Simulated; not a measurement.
## NMR crystallography of BeH₂O₂: given against relaxed positions

Start: a COD entry, atoms as given.

```cif
data_BeH2O2
_symmetry_space_group_name_H-M 'P2_12_12_1'
_symmetry_Int_Tables_number 19
_cell_length_a 4.5328
_cell_length_b 4.6252
_cell_length_c 7.0379
_cell_angle_alpha 90.000
_cell_angle_beta 90.000
_cell_angle_gamma 90.000
loop_
_atom_site_label
_atom_site_type_symbol
_atom_site_symmetry_multiplicity
_atom_site_Wyckoff_symbol
_atom_site_fract_x
_atom_site_fract_y
_atom_site_fract_z
Be Be 4 a 0.0304 0.7073 0.6259
H5 H 4 a 0.2686 0.0958 0.5577
H9 H 4 a 0.3531 0.4372 0.7790
O13 O 4 a 0.1915 0.1059 0.0426
O17 O 4 a 0.1571 0.4218 0.7316
```

One atom of each set is listed.

All values are calculated (DFT, PBE, plane waves and PAW, scalar-relativistic, 420 eV cutoff, Γ-centred 5×5×3 k-points, Fermi–Dirac smearing 0.02 eV), not measured.

The largest force at the start is 1.3 eV/Å. Relaxing the ions at fixed cell moves them by 0.158 Å at most (atom 6, H) and 0.132 Å rms.

```tsv
site	moved (Å)	first shell before	first shell after	V_zz before (10²¹ V/m²)	η before
Be	0.089	4 O at 1.62–1.65 Å	4 O at 1.63–1.66 Å	0.067	0.25
H5	0.158	1 O at 0.96 Å	1 O at 0.99 Å	4.47	0.05
H9	0.130	1 O at 0.95 Å	1 O at 0.99 Å	4.60	0.04
O13	0.139	1 H at 0.96 Å, 2 Be at 1.62–1.64 Å; also 1 H at 1.99 Å	1 H at 0.99 Å, 2 Be at 1.65 Å; also 1 H at 1.83 Å	10.87	0.52
O17	0.136	1 H at 0.95 Å, 2 Be at 1.62–1.65 Å; also 1 H at 2.01 Å	1 H at 0.99 Å, 2 Be at 1.63–1.66 Å; also 1 H at 1.83 Å	10.59	0.52
```

(1) How do the gradients change?

Results:

(1) 

```
site  V_zz after  η after  change of V_zz
  Be       0.064     0.79            0.00
  H5        3.38     0.05           -1.09
  H9        3.32     0.05           -1.28
 O13        9.94     0.54           -0.93
 O17        9.85     0.50           -0.74
```

The largest change of V_zz is on H9, from 4.60 to 3.32. In per cent, |V_zz| changes by -28 to -24 on H, -9 to -7 on O (all sites that start above 0.5). The bonds to hydrogen get longer (H–O from 0.96 to 0.99 Å), and the gradient at hydrogen falls steeply with it.

Time and hardware: of two timed runs behind this (inputs of 20 atoms), the shorter took 12 s of wall time and the longer 45 s, on one thread of Intel Xeon Platinum 8488C (Sapphire Rapids). Launch command: `dft run input.yaml --threads 1 --pin off --max-ram 2560MiB --backend cpu --events-out ev --progress --plain --runs-dir out`. The hosts were shared, and the program was a development build.
